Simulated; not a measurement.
Al2O3:

```
Al O
1.0
     1.50084    0.86651    5.76671
    -1.50084    0.86651    5.76671
     0.00000   -1.73302    5.76671
Al O
2 3
Direct
  0.30674 0.30674 0.30674
  0.80706 0.80706 0.80706
  0.19349 0.19349 0.19349
  0.41788 0.41788 0.41788
  0.97183 0.97183 0.97183
```

Measurements of this composition are mostly on another form, of space group No. 167.

Base run:

| Property | Result |
| --- | --- |
| Program | unnamed code |
| Functional | PBEsol |
| Potentials or basis | built-in PAW |
| Cutoff | 420 eV (not typed: the program's choice for these potentials) |
| k mesh | 10 × 10 × 10 |
| Occupations | fermi-dirac, width 0.05 eV |
| Spin | no spin polarisation |

Its results: band gap on the k mesh 4.17 eV, direct; pressure 2.5 GPa; largest force 0.061 eV/Å.

**Question.** The run is repeated on the same cell with these changes: functional from PBEsol to r2SCAN; cutoff from 420 eV (not typed: the program's choice for these potentials) to 500 eV (not typed: the program's choice for these potentials). What comes out?

**Answer.** Band gap on the k mesh 5.09 eV, direct; pressure 0.7 GPa; largest force 0.023 eV/Å.

r2SCAN gives the wider gap, since meta-GGAs in the generalised Kohn-Sham scheme recover part of the derivative discontinuity.

Caveats: the PAW data sets come from PBE, with cores solved anew for the run's functional, which leaves a small shift of forces and pressure.

Wall-clock times with 5 atoms in the input: PBEsol band structure, 9.9 s; r2SCAN band structure, 20 s. They ran on one thread of Intel Xeon at 2.3 GHz. Launch command: `dft run input.yaml --threads 1 --pin off --max-ram 3584MiB --backend cpu --events-out ev --progress --plain --runs-dir out`. The times give a sense of scale, and aren't a controlled comparison. The hosts were shared, and the program was a development build.
